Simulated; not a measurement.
**YS: electron density at the nuclei under pressure**

```yaml
crystal:
  lattice:
    - [0.00000, 2.74365, 2.74365]
    - [2.74365, 0.00000, 2.74365]
    - [2.74365, 2.74365, 0.00000]
  atoms:
    - { symbol: Y, position: [0.50000, 0.50000, 0.50000] }
    - { symbol: S, position: [0.00000, 0.00000, 0.00000] }
```

Atoms are numbered in the order listed.

The cell is COD entry 1539528, as deposited and not checked against the literature; nothing was relaxed.

Spin polarisation is left out, and whether a magnetic state lies lower isn't shown here.

These are results of DFT, PBE, all-electron PAW with datasets made for the crystal, scalar-relativistic, not measurements.

Sampling and basis: a Γ-centred 8×8×8 k mesh, Fermi–Dirac smearing of 0.01 eV, cutoff 240 eV (chosen by the program for this cell), no spin polarisation.

The contact density is the mean electron density over the nuclear volume; its changes follow the s electrons' response to bonding and compression. Changes below are taken from the unscaled cell, where it is 443953 e/Å³ at Y1, 19781.9 e/Å³ at S2.

The datasets are made afresh for each cell, so very small changes are uncertain.

Does compression raise or lower the contact density at Y1?

It raises it, by 1.46 e/Å³ over the whole range.

Tabulate the changes with volume.


| V/V(cell) | P (GPa) | Δρ(0) Y1 (e/Å³) | Δρ(0) S2 (e/Å³) |
| --- | --- | --- | --- |
| 0.9500 | 8.3 | 0.77 | -0.22 |
| 1.0000 | 2.4 | 0.00 | 0.00 |
| 1.0500 | -2.2 | -0.69 | 0.26 |

Run times: 3 timed runs behind this (inputs of 2 atoms) needed 1.7 to 3.4 s of wall time each, on one thread (processor not recorded). The program was a development build.
